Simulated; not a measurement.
What does this script print? It uses the DFT code, driven from Python.

The script, `relax_cas.py`:
```python
"""Relax the ions of CaS at fixed cell."""

import itertools
import warnings

import dft as az
from ase import Atoms
from ase.io import write
import numpy as np


def main() -> None:
    warnings.simplefilter("ignore", az.DeckWarning)

    lattice = az.Lattice.of(
        [0.0, 2.843, 2.843],
        [2.843, 0.0, 2.843],
        [2.843, 2.843, 0.0],
    )
    sites = [
        ("Ca", [0.0, 0.0, 0.0]),
        ("S", [0.5, 0.5, 0.5]),
    ]
    cas = az.Crystal(lattice=lattice)
    for symbol, position in sites:
        cas = cas.atom(symbol, position)

    calculation = (
        cas.calculation()
        .basis(630)
        .functional("revpbe", dispersion="d3bj")
        .occupations("Fixed")
        .kpoints(3, 3, 3, shift=0.5)
        .scf(tolerance=1e-08, lower_state_search="off")
        .relax(force_tolerance=0.1, random_displacement=True, displacement_amplitude=0.03, displacement_seed=320)
        .density()
    )
    steps = []


    def collect(event):
        if event["event"] == "relax_step":
            steps.append(event["data"])


    res = calculation.session().plan().execute(on_event=collect)
    rep = res.report
    print("step   energy (eV)     max comp. (eV/A)  SCF")
    for s in steps:
        print(f"{s['step']:4d} {s['lagrangian_ev']:15.5f} {s['allowed_force_max_ev_ang']:12.4f} {s['n_scf']:5d}")

    first, last = steps[0], steps[-1]
    symbols = [site.symbol for site in res.lattice.sites]
    print(f"energy gained {first['lagrangian_ev'] - last['lagrangian_ev']:.4f} eV in {len(steps) - 1} steps")

    relaxed = Atoms(symbols, positions=[site.position_ang for site in res.lattice.sites], cell=res.lattice.cell_ang, pbc=True)
    write("relaxed.vasp", relaxed, format="vasp")

    print("atom   start x y z (A)              end x y z (A)")
    for symbol, a, b in zip(symbols, first["positions_ang"], last["positions_ang"]):
        print(f"{symbol:3s}", " ".join(f"{v:8.4f}" for v in a), "  ", " ".join(f"{v:8.4f}" for v in b))

    print("relaxed fractional positions")
    for site in res.lattice.sites:
        print(f"  {site.symbol:2s}", " ".join(f"{v % 1:8.5f}" for v in np.round(site.position_frac, 5)))

    print(f"free energy      {rep['free_energy_ev']:.5f} eV")
    print(f"per atom         {rep['free_energy_ev'] / len(res.lattice.sites):.5f} eV")
    print(f"SCF iterations   {rep['n_iterations']}  (converged: {rep['converged']})")

    # valence electrons inside a sphere about each atom
    rho = res.density()
    total = sum(channel.density_e_per_ang3 for channel in rho.channels[:2])
    grid_cell = np.asarray(rho.fft_grid_basis) @ res.lattice.cell_ang
    mesh = np.stack(np.meshgrid(*[np.arange(n) / n for n in rho.dims], indexing="ij"), axis=-1)
    for site in res.lattice.sites:
        offset = mesh - site.position_ang @ np.linalg.inv(grid_cell)
        offset -= offset.round()
        distance = np.min([np.linalg.norm((offset + shift) @ grid_cell, axis=-1) for shift in itertools.product((-1, 0, 1), repeat=3)], axis=0)
        inside = [total[distance < radius].sum() * rho.cell_volume_ang3 / total.size for radius in (0.8, 1.0, 1.2)]
        print(site.symbol, "electrons within 0.8, 1.0, 1.2 A:", np.round(inside, 2))


if __name__ == "__main__":
    main()
```

Running `python relax_cas.py` prints:
```text
step   energy (eV)     max comp. (eV/A)  SCF
   1     -2730.04992       0.1454     6
   2     -2730.05415       0.0166     6
energy gained 0.0042 eV in 1 steps
atom   start x y z (A)              end x y z (A)
Ca    0.0234   0.0138  -0.0128      0.0123  -0.0102  -0.0026
S     2.8456   2.8132   2.8459      2.8566   2.8373   2.8357
relaxed fractional positions
  Ca  0.99558  0.00352  0.00082
  S   0.49531  0.50211  0.50268
free energy      -2730.05415 eV
per atom         -1365.02708 eV
SCF iterations   6  (converged: True)
Ca electrons within 0.8, 1.0, 1.2 A: [6.08 7.36 8.01]
S electrons within 0.8, 1.0, 1.2 A: [2.13 3.55 4.8 ]
```

`relaxed.vasp`, as written:
```text
Ca S
 1.0000000000000000
     0.0000000000000000    2.8430000000000000    2.8430000000000000
     2.8430000000000000    0.0000000000000000    2.8430000000000000
     2.8430000000000000    2.8430000000000000    0.0000000000000000
 Ca  S
   1   1
Cartesian
  0.0123244107417476 -0.0102476594889260 -0.0025682684139781
  2.8566260231875535  2.8373052837436088  2.8356730530149972
```

What to keep in mind:
- The settings weren't tested for convergence.
- The k-point mesh is coarse, and energy and stress weren't tested for convergence.
- Energies along a relaxation are free energies. A last row that repeats the one before re-solves the same geometry more tightly.
- The first row is the displaced cell, and groups found at tight tolerances show what the force threshold leaves of the kick.
- Of the deposited cell: the entry's cell lengths or inner coordinates differ somewhat from later room-temperature determinations.
- The fields are valence quantities on the plane-wave grid; their values near the nuclei depend on the potentials.
- The starting cell is as deposited in a crystallographic database; the results hold for this polymorph, which needn't be the stable one.
- Hardware and time: 2.9 s on 1 thread of AMD EPYC 7R43 64-Core Processor (Zen 3), on a shared host, peak memory 0.46 GiB.

(Lines on the test bed's own set-up are left out of the output.)
